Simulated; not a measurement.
Calculated electric field gradients for MgH2SeO5

The cell is a Materials Project structure (computed, not necessarily an observed phase), atoms as given.

Space group C2/c (No. 15); a = 7.0391, b = 8.2413, c = 7.7828 Å, β = 116.16°.

| site | Wyckoff | site symmetry | x | y | z |
| --- | --- | --- | --- | --- | --- |
| Mg | 4d | -1 | 0.2500 | 0.7500 | 0.0000 |
| H | 8f | 1 | 0.0826 | 0.0504 | 0.2041 |
| Se | 4e | 2 | 0.5000 | 0.9154 | 0.7500 |
| O9 | 8f | 1 | 0.5192 | 0.8009 | 0.5833 |
| O13 | 8f | 1 | 0.7173 | 0.0328 | 0.8491 |
| O17 | 4e | 2 | 0.5000 | 0.3772 | 0.7500 |

One atom of each set is listed; the run and its k-mesh use a cell of 18 atoms with edges of 5.42, 5.42, 7.78 Å.

Level of theory: DFT, PBE, plane waves and PAW, scalar-relativistic, 420 eV cutoff, Γ-centred 5×5×3 k-points, Fermi–Dirac smearing 0.02 eV.

Conventions: |V_zz| ≥ |V_yy| ≥ |V_xx|, η = (V_xx − V_yy)/V_zz, C_Q = eQV_zz/h.

Mg-25: I = 5/2, Q = 199.4 mb; ²H: I = 1, Q = 2.858 mb; 17O: I = 5/2, Q = -25.58 mb. Quadrupole moments are those of Pyykkö's year-2017 table.

```
site  atoms                                         first shell  V_zz (10²¹ V/m²)     η  C_Q (MHz)
  Mg      2                                  6 O at 2.04–2.23 Å              1.32  0.47       6.38
   H      4                   1 O at 1.00 Å; also 1 O at 1.77 Å              2.89  0.09      0.200
  Se      2                                  4 O at 1.66–1.68 Å             -1.80  0.88          –
  O9      4          1 Se at 1.66 Å, 1 Mg at 2.04 Å, angle 136°             17.91  0.07      -11.1
 O13      4  1 Se at 1.68 Å, 1 Mg at 2.10 Å; also 1 H at 1.77 Å             17.43  0.22      -10.8
 O17      2                       2 H at 1.00 Å, 2 Mg at 2.23 Å            -10.76  0.93       6.66
```

At O9 and O13 V_zz points along the shorter of its two bonds, to Se (within 1°) in each case. At H V_zz points along its bond to O (within 1°).

Se has no stable isotope with a ground-state quadrupole moment in the table, so no C_Q is given.

The largest force is 0.3 eV/Å, so the atoms aren't at the calculated equilibrium and relaxing them would move these values. The lattice is static: at room temperature water may turn and average the couplings of its hydrogen.

Hardware: 1 thread of Arm Neoverse V1 (aarch64; 8 cores open to the job, memory cap 2.5 GiB, no GPU), a shared host with a load of 0.6 a core. Wall time 44 s, CPU time 44 s, peak memory 0.63 GiB.
